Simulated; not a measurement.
# TlCl: the effect of functional

TlCl:

```
CELL_PARAMETERS angstrom
3.83400 0.00000 0.00000
0.00000 3.83400 0.00000
0.00000 0.00000 3.83400
ATOMIC_POSITIONS crystal
Tl 0.00000 0.00000 0.00000
Cl 0.50000 0.50000 0.50000
```

Alike in all runs:

* Program: an electronic-structure code
* Task: single point
* Potentials or basis: all-electron PAW datasets made for the crystal
* k mesh: 6 × 6 × 6
* Occupations: fermi-dirac, width 0.05 eV
* Spin: no spin polarisation

One run gave: gap on the mesh 2.07 eV; pressure 1.3 GPa. Which functional did it use?
A. PBE0
B. HSE06
C. PBE

C.

```csv
functional,cutoff,gap on the mesh (eV),pressure (GPa)
PBE,240 eV (chosen from the basis error),2.07,1.3
HSE06,270 eV (chosen from the basis error),2.83,1.0
PBE0,270 eV (chosen from the basis error),3.48,0.9
```

Caveats: spin-orbit coupling is left out, which as a rule narrows the gap of such compounds by several tenths of an eV.

A k mesh can miss the band edges.

The runs don't all hold the same shells in valence.

Time and hardware: one of the runs behind this, the PBE single point (2 atoms in its input), took 2.8 s of wall time on one thread of Intel Xeon 6975P-C (Granite Rapids), with a peak memory of 0.4 GiB. The host was shared, and the program was a development build.
